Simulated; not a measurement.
# Hf3Si2: iterations to self-consistency

Computed with an electronic-structure code, DFT PBE, scalar-relativistic, plane waves, PAW.

```
Hf Si
1.0
     6.98985    0.00000    0.00000
     0.00000    6.98985    0.00000
     0.00000    0.00000    3.66328
Hf Si
6 4
Direct
  0.67323 0.82677 0.50000
  0.82677 0.32677 0.50000
  0.32677 0.17323 0.50000
  0.17323 0.67323 0.50000
  0.50000 0.50000 0.00000
  0.00000 0.00000 0.00000
  0.62360 0.12360 0.00000
  0.87640 0.62360 0.00000
  0.12360 0.37640 0.00000
  0.37640 0.87640 0.00000
```

The plane-wave cutoff is 420 eV, the Γ-centred k-mesh is 6×6×10 and the occupation rule is Gaussian smearing, 0.1 eV. The spin treatment is unpolarised.

Each run starts from superposed atomic densities and uses the program's default quasi-Newton mixer with a history of 8 with its automatic preconditioner, at most 120 iterations and the default threshold on the density residual; only the mixing step differs.

| mixing step | iterations | converged | density residual (eV) at iterations 1, 3, 5 |
| --- | --- | --- | --- |
| 0.02 | 11 | yes | 4.3 0.24 0.054 |
| 0.05 | 10 | yes | 4.3 0.11 0.0077 |
| 0.1 | 10 | yes | 4.3 0.094 0.0032 |
| 0.6 | 10 | yes | 4.3 0.18 0.001 |
| 0.8 | 10 | yes | 4.3 0.2 0.00073 |

Cost: 5 runs of about 11 core-minutes in all, on Intel Xeon Processor @ 2.50GHz (Skylake/Cascade Lake) (shared hosts).